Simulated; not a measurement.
CrB4: the effect of fixed moment

Crystal: CrB4.

```
Cr B
1.0
    -1.43585    2.37410    2.74280
     1.43585   -2.37410    2.74280
     1.43585    2.37410   -2.74280
Cr B
1 4
Cartesian
  0.0000 0.0000 0.0000
  0.0000 0.9178 1.8876
  1.4359 1.4563 0.8552
  0.0000 0.9178 3.5980
  1.4359 1.4563 -0.8552
```

Alike in all runs:

| Item | Value |
| --- | --- |
| Program | unnamed code |
| Task | single point |
| Functional | PBEsol |
| Potentials or basis | built-in PAW |
| Cutoff | 420 eV (not typed: the program's choice for these potentials) |
| k mesh | 9 × 9 × 9 |
| Occupations | fermi-dirac, width 0.05 eV |

Q: One run gave: energy over the lowest run 64.0 meV/atom; pressure -4.3 GPa; largest force 0.66 eV/Å. Which fixed moment did it use?
A. 3
B. 4.5
C. 6
D. 0.8
E. 0

A: D.

| fixed moment | spin | starting moments | energy over the lowest run (meV/atom) | pressure (GPa) | largest force (eV/Å) |
| --- | --- | --- | --- | --- | --- |
| 0 | collinear spin, program default start | - | 0.0 | -7.2 | 0.48 |
| 0.8 | collinear spin, ferromagnetic start | [0.8, 0.0, 0.0, 0.0, 0.0] μB | 64.0 | -4.3 | 0.66 |
| 1.5 | collinear spin, ferromagnetic start | [1.5, 0.0, 0.0, 0.0, 0.0] μB | 161.7 | 1.1 | 0.71 |
| 2.2 | collinear spin, ferromagnetic start | [2.2, 0.0, 0.0, 0.0, 0.0] μB | 292.3 | 6.8 | 0.85 |
| 3 | collinear spin, ferromagnetic start | [3.0, 0.0, 0.0, 0.0, 0.0] μB | 511.0 | 14.8 | 0.65 |
| 3.8 | collinear spin, ferromagnetic start | [3.8, 0.0, 0.0, 0.0, 0.0] μB | 795.6 | 24.5 | 0.37 |
| 4.5 | collinear spin, ferromagnetic start | [4.5, 0.0, 0.0, 0.0, 0.0] μB | 1083.0 | 33.2 | 0.23 |
| 6 | collinear spin, ferromagnetic start | [6.0, 0.0, 0.0, 0.0, 0.0] μB | 1803.8 | 52.5 | 0.43 |

Caveats: the total moment is fixed, so each spin has its own Fermi level; the PAW data sets come from PBE, with cores solved anew for the run's functional, which leaves a small shift of forces and pressure; the thresholds are loose for stress; a cell with one magnetic atom can't hold antiferromagnetic order, which such compounds often take (some runs); the pressure on the cell as given is tens of GPa (some runs).

Time and hardware: 8 timed runs behind this (PBEsol single point; inputs of 5 atoms) needed 13 to 26 s of wall time each (median 20 s), on 2 threads of Intel Xeon at 2.5 GHz (Skylake/Cascade Lake). Launch command: `dft run input.yaml --threads 2 --pin off --max-ram 5632MiB --backend cpu --events-out ev --progress --plain --runs-dir out`. The hosts were shared, so the times are rough. The program was a development build.
